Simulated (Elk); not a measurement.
ScRu: near-edge spectrum at the Sc L2,3 edge

```
CELL_PARAMETERS angstrom
3.19853 0.00000 0.00000
0.00000 3.19853 0.00000
0.00000 0.00000 3.19853
ATOMIC_POSITIONS crystal
Sc 0.50000 0.50000 0.50000
Ru 0.00000 0.00000 0.00000
```

Atom numbers follow the list: Sc1, Ru2.

Conventional cell: a = 3.199 Å, b = 3.199 Å, c = 3.199 Å, α = 90.00°, β = 90.00°, γ = 90.00°. Around Sc (atom 1) lie 8 Ru at 2.77 Å. Ru (atom 2) has 8 Sc at 2.77 Å as nearest neighbours.

Structure from Materials Project entry mp-30867 (possibly hypothetical), not relaxed further.

Spin polarisation is left out, and whether a magnetic state lies lower isn't shown here.

These are results of DFT, PBE, all-electron APW+lo, Dirac cores, scalar-relativistic bands with second-variational spin-orbit coupling in Elk 11.2.3 with local patches, not measurements.

Sampling and basis: a Γ-centred 9×9×9 k mesh, Fermi–Dirac smearing of 0.272 eV, R·Kmax = 8 on the mean sphere radius, lmax = 10, no spin polarisation; no run of a second program bears this one out, and levels, gaps and moments can depend on Elk's basis and start; second-variational spin–orbit splittings of p shells run somewhat low.

The Sc 2p shell is put among the bands by a local orbital, and Im ε is summed over dipole transitions between independent particles: no core hole and no many-body shifts, Lorentzian width 0.27 eV, then smoothed by a Gaussian of σ = 0.45 eV. The mean is that of the xx, yy and zz components. Energies count from the threshold (the core level to the lowest empty state), 380 eV on the Kohn–Sham scale; measured edges lie higher. Transitions from the deeper spin–orbit partner start 4.6 eV higher, and overlap the range shown. Heights depend on the basis, and the smearing of the occupations adds weight just under the threshold. Peak positions grow less certain, by 1 to 2 eV, past some 12 eV over an onset, and fine ripples come from the finite k mesh.

Intensity scaled to 100 at the maximum of the mean:

```csv
E − threshold (eV),mean
-1.4,2
-0.6,5
0.2,8
1.0,16
1.8,43
2.6,82
3.4,90
4.2,93
5.0,94
5.8,64
6.6,60
7.4,66
8.2,59
9.0,59
9.8,58
10.6,50
11.4,40
12.2,33
13.0,28
13.8,26
14.6,28
15.3,29
16.1,29
16.9,30
17.7,29
```

Task: List the distinct peaks of the mean spectrum (prominence of 5 units or more within this range), on the full energy grid.

Result: 4.6 eV (100), 7.4 eV (66).

Time and hardware: the Elk run behind this (2 atoms in its input) needed 2.6 min of wall time on one thread (processor not recorded).
